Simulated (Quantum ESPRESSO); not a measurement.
**Mg5Se under changes of volume**

One of the cells (23.475 Å³/atom); the others are scaled copies at fixed shape and fractional positions:

```
Se Mg
1.0
     5.42047   -1.72051    0.00000
     5.42047    1.72051    0.00000
    -2.39049    0.00000    7.55143
Se Mg
1 5
Direct
  0.58323 0.58323 0.70353
  0.27959 0.27959 0.67299
  0.95013 0.95013 0.45440
  0.65687 0.65687 0.29167
  0.33964 0.33964 0.10467
  0.02386 0.02386 0.93941
```

The cell comes from a database or a generator and needn't be the stable form of this composition.

| Item | Value |
| --- | --- |
| Program | Quantum ESPRESSO 7.5 |
| Functional | LDA |
| Potentials or basis | GBRV 1.5 LDA |
| Cutoff | 612 eV |
| Density cutoff | 4898 eV |
| k mesh | 7 × 7 × 3 |
| Occupations | fermi-dirac, width 0.05 eV |
| Spin | no spin polarisation |

```csv
volume (Å³/atom),energy over the lowest point (meV/atom),pressure (GPa)
22.066,0.00,-0.1
22.536,1.43,-1.0
23.005,5.25,-1.8
23.475,11.23,-2.5
23.944,19.13,-3.1
24.414,?,?
24.883,39.93,-4.1
```

Q: What does the run at 24.414 Å³/atom give?

A: Energy over the lowest point 28.75 meV/atom; pressure -3.6 GPa.

Worked out: A Birch-Murnaghan fit of order 3 (a polynomial in V^(-2/3)) to the other rows has its minimum at 22.04 Å³/atom, just outside them, with B0 = V·E''(V) = 43 GPa and B' = 4.2 at fixed shape and positions, which overstates the stiffness. It gives 28.77 meV/atom at 24.414 Å³/atom, against the run's 28.75, and -dE/dV = -3.6 GPa, against -3.6.

Energies are extrapolated to zero smearing.

Run times: 7 timed runs behind this (LDA single point; inputs of 6 atoms) took 89 s to 2.5 min of wall time each (median 98 s), on 2 MPI ranks of Arm Neoverse V2. Launch command: `OMP_NUM_THREADS=1 mpirun -n 2 pw.x -nk 2 -in pw.in > pw.out`. The hosts were shared with other jobs, which can slow a run.
